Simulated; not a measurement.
CdAs2:

```xyz
6
Lattice="-4.0191 4.0191 2.3628 4.0191 -4.0191 2.3628 4.0191 4.0191 -2.3628" Properties=species:S:1:pos:R:3 pbc="T T T"
Cd    0.0000    0.0000    0.0000
Cd    0.0000    4.0191    1.1814
As    2.0095    0.4960    1.7721
As    0.4960    2.0095    2.9535
As    2.0095    3.5231   -0.5907
As    3.5231    2.0095    0.5907
```

The cell is a database's computed one.

| Quantity | Value |
| --- | --- |
| Program | unnamed code |
| Task | single point |
| Functional | PBE |
| Potentials or basis | built-in PAW |
| Cutoff | 420 eV (not typed: the program's choice for these potentials) |
| k mesh | 7 × 7 × 7 |
| Occupations | fermi-dirac, width 0.05 eV |
| Spin | no spin polarisation |

On this cell: pressure 1.7 GPa; largest force 0.213 eV/Å; band gap on the k mesh 0.29 eV, indirect (least direct gap 1.09 eV).

The same run follows on a disturbed copy (atoms moved at random, drawn with an rms of 0.05 Å):

```xyz
6
Lattice="-4.0191 4.0191 2.3628 4.0191 -4.0191 2.3628 4.0191 4.0191 -2.3628" Properties=species:S:1:pos:R:3 pbc="T T T"
Cd    0.0066   -0.0410   -0.0796
Cd   -0.0053    3.9977    1.1903
As    1.9984    0.4925    1.7679
As    0.4830    2.0717    2.9894
As    1.9507    3.5190   -0.5841
As    3.5336    2.0031    0.5355
```

Task: What changes?

Result: The energy moves by +13.1 meV/atom; pressure 1.8 GPa; largest force 1.077 eV/Å; band gap on the k mesh 0.28 eV, indirect (least direct gap 1.06 eV).

Forces in eV/Å, atoms in the order of the input:
```
Cd  -0.013  0.081  0.326
Cd  -0.157  0.049 -0.124
As  -0.144  0.116  0.009
As  -0.425 -0.869 -0.472
As   0.880  0.607  0.035
As  -0.140  0.016  0.226
```

Stress tensor (GPa, compression positive):
```
1.33 0.86 0.90
0.86 2.32 0.45
0.90 0.45 1.65
```

Caveats: odd divisions of the mesh miss points on the zone boundary, where band edges often lie, so the gap on the mesh can be too wide.

A k mesh can miss the band edges.

Of two timed runs behind this (PBE single point; inputs of 6 atoms), the shorter took 19 s of wall time and the longer 74 s, on 2 threads of Intel Xeon at 2.7 GHz. Launch command: `dft run input.yaml --threads 2 --pin off --max-ram 5120MiB --backend cpu --events-out ev --progress --plain --runs-dir out`. The hosts were shared with other jobs. The program was a development build.
